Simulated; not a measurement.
# Compressing TiSb$_{2}$: a fit and a missing row

TiSb$_{2}$, I4/mcm, a = 6.696 Å, c = 5.805 Å. The structure is a COD entry; whether it is the stable form wasn't checked. The program: r2SCAN, PAW, 500 eV, Γ-centred 8×8×8 mesh on 6 atoms, Gaussian smearing 0.10 eV; no spin polarisation. Shape and atoms are relaxed at each volume; pressure is positive in compression.

```
V (Å³/atom) P (GPa)
     19.735        ?
     20.385     6.62
     21.036     3.04
     21.686    -0.01
     22.337    -2.58
     22.988    -4.76
```

Problem. Take V0 = 21.686 Å³/atom, count pressures from its P0 = -0.01 GPa, fit the third-order Birch–Murnaghan form to the other rows, and predict the missing pressure.

Solution. With the Eulerian strain f = ½[(V0/V)^(2/3) − 1] and y = (P − P0)/[3f(1 + 2f)^(5/2)], the form is the line y = B0 + 1.5 B0 (B0′ − 4) f. Rows (f, y): 0.02105, 94.7; 0.01025, 94.3; -0.00976, 92.2; -0.01906, 91.5. Means f = 0.0006200, y = 93.175; Σ(Δf)² = 0.001005, ΣΔfΔy = 0.08507; the slope is their ratio. y = 93.12 + 84.64 f GPa, so B0 = 93.1 GPa and B0′ = 4 + 2 × (84.64)/(3 × 93.12) = 4.61. At V = 19.735, f = 0.03243, y = 95.86 and P = 10.90 GPa. The run gave 10.84 GPa, so the fit is 0.06 GPa too high, a small miss on the scale of the series. The form still works here, 25 % of the fitted range beyond its end.

Wall times with 6 atoms in the input, where recorded: r2SCAN cell relaxation, 1.7 min on one thread of Intel Xeon 6975P-C (Granite Rapids); r2SCAN fixed-volume relaxation (5 runs), 2.9 to 3.2 min each on one thread of Arm Neoverse V2. This isn't a like-for-like benchmark. The hosts were shared with other jobs. The program was a development build.
